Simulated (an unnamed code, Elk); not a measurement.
# Where the states of ZrS2 lie

```
Zr S
1.0
     3.63000    0.00000    0.00000
    -1.81500    3.14367    0.00000
     0.00000    0.00000    5.85000
Zr S
1 2
Direct
  0.00000 0.00000 0.00000
  0.33333 0.66667 0.24920
  0.66667 0.33333 0.75080
```

The cell is COD entry 5910006, as deposited and not checked against the literature; nothing was relaxed.

Method: DFT, PBE, all-electron APW+lo, Dirac cores, scalar-relativistic bands (Elk 11.2.3 with local patches).

The runs use a Γ-centred 9×9×5 k mesh, Fermi–Dirac smearing of 0.0136 eV, R·Kmax = 8 on the mean sphere radius, lmax = 10, no spin polarisation; local orbitals for empty d or f shells were added to the species files; the unnamed code's LAPW agrees with Elk's plain run of this crystal within 0.15 eV in the gap (where the two part, Elk's levels and gaps are left out).

States per eV and cell, averaged over 0.4 eV, from -13.0 to 6.9 eV, with energies (bin centres) from the valence-band top; empty bins are left out. The partial columns, the largest 3 alone, are parts inside the muffin-tin spheres by angular momentum, or the part between the spheres (interstitial), summed over atoms of an element.

| E (eV) | total | interstitial | Zr d | S p |
| --- | --- | --- | --- | --- |
| -12.9 | 0.13 | 0.04 | 0.00 | 0.00 |
| -12.5 | 0.65 | 0.22 | 0.00 | 0.00 |
| -12.1 | 1.68 | 0.50 | 0.03 | 0.01 |
| -11.7 | 4.40 | 1.20 | 0.09 | 0.02 |
| -11.3 | 3.38 | 0.89 | 0.05 | 0.01 |
| -11.0 | 0.13 | 0.03 | 0.00 | 0.00 |
| -4.8 | 0.10 | 0.05 | 0.01 | 0.03 |
| -4.4 | 1.03 | 0.54 | 0.08 | 0.35 |
| -4.0 | 2.59 | 1.31 | 0.23 | 0.91 |
| -3.6 | 3.00 | 1.48 | 0.28 | 1.10 |
| -3.2 | 2.96 | 1.37 | 0.31 | 1.12 |
| -2.9 | 3.46 | 1.40 | 0.55 | 1.37 |
| -2.5 | 4.77 | 1.91 | 0.71 | 1.97 |
| -2.1 | 3.17 | 1.30 | 0.36 | 1.37 |
| -1.7 | 2.56 | 1.03 | 0.19 | 1.22 |
| -1.3 | 3.31 | 1.31 | 0.18 | 1.67 |
| -0.9 | 2.51 | 0.95 | 0.12 | 1.33 |
| -0.5 | 1.29 | 0.47 | 0.05 | 0.73 |
| -0.2 | 0.38 | 0.13 | 0.01 | 0.23 |
| 0.2 | 0.02 | 0.01 | 0.00 | 0.01 |
| 0.6 | 0.03 | 0.01 | 0.01 | 0.00 |
| 1.0 | 0.61 | 0.24 | 0.26 | 0.08 |
| 1.4 | 1.94 | 0.71 | 0.91 | 0.22 |
| 1.8 | 2.33 | 0.81 | 1.17 | 0.25 |
| 2.2 | 1.33 | 0.43 | 0.68 | 0.16 |
| 2.5 | 1.60 | 0.48 | 0.84 | 0.22 |
| 2.9 | 2.68 | 0.73 | 1.55 | 0.31 |
| 3.3 | 3.38 | 0.81 | 2.20 | 0.28 |
| 3.7 | 1.66 | 0.37 | 1.12 | 0.12 |
| 4.1 | 0.02 | 0.01 | 0.01 | 0.00 |
| 4.5 | 1.37 | 0.43 | 0.62 | 0.17 |
| 4.9 | 3.38 | 0.99 | 1.59 | 0.50 |
| 5.2 | 2.32 | 0.63 | 1.12 | 0.37 |
| 5.6 | 1.62 | 0.46 | 0.80 | 0.20 |
| 6.0 | 1.53 | 0.49 | 0.71 | 0.16 |
| 6.4 | 0.45 | 0.20 | 0.13 | 0.04 |
| 6.8 | 0.80 | 0.45 | 0.13 | 0.07 |

(1) Which of the resolved shells contributes most in the top eV of the valence band?

(2) Where is the centre of the filled Zr d states between -15 eV and the top of the filled states?

Answers

(1) S p, with 56 % of all states there; Zr d follows with 4 %.

(2) -3.12 eV from the valence-band top.

Wall times with 3 atoms in the input: unnamed code, 60 s, on one thread of Intel Xeon Platinum 8259CL (Skylake/Cascade Lake). Time covers all that its run computed. The hosts were shared, so the times are rough. The unnamed code was a development build.
